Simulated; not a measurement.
# SnSb, one cell by several methods

```xyz
2
Lattice="2.1534 1.2433 3.6452 -2.1534 1.2433 3.6452 0.0000 -2.4865 3.6452" Properties=species:S:1:pos:R:3 pbc="T T T"
Sn    0.0000    0.0000    0.0000
Sb    0.0000    0.0000    5.4678
```

Atom numbers follow the list: Sn1, Sb2.

The conventional cell has a = 4.307 Å, b = 4.307 Å, c = 10.936 Å, α = 90.00°, β = 90.00°, γ = 120.00°. Sn (atom 1) has 6 Sb at 3.08 Å as nearest neighbours. Around Sb (atom 2) lie 6 Sn at 3.08 Å.

The cell comes from COD entry 9013158, which wasn't checked; take it as a given geometry. It is an old determination, and later ones may differ. The listed cell was then made from it by scaling, straining or moving an atom.

Spin–orbit coupling is left out, though it moves levels of the heavy atoms by tenths of an eV or more.

Levels of theory: DFT, LDA, PAW with the program's default frozen-core files, scalar-relativistic; DFT, LDA, all-electron LAPW, scalar-relativistic.

For PAW: a Γ-centred 12×12×12 k mesh, Fermi–Dirac smearing of 0.05 eV, cutoff 420 eV, no spin polarisation; the PAW files were made with PBE, and the program remakes their frozen cores for this functional. LAPW targets a basis error of 0.5 meV/atom. The runs share mesh, smearing and spin set-up. Plane-wave (PAW) pressures include the program's estimate of the Pulay term.

Stress and pressure are positive in compression.

PAW results:

```tsv
quantity	PAW
pressure (GPa)	-3.35
stress xx (GPa)	-2.98
stress zz (GPa)	-4.09
```

Problem. What does full-potential LAPW give for the same quantities?

Solution. 
```csv
quantity,LAPW
pressure (GPa),-3.33
stress xx (GPa),-2.96
stress zz (GPa),-4.07
```

Cost: of two timed runs behind this (inputs of 2 atoms), the shorter needed 12 s of wall time and the longer 66 s, on one thread of Arm Neoverse V2. Launch command: `dft run input.yaml --threads 1 --pin off --max-ram 3072MiB --backend cpu --events-out ev --progress --plain --runs-dir out`. The hosts were shared with other jobs. The program was a development build.
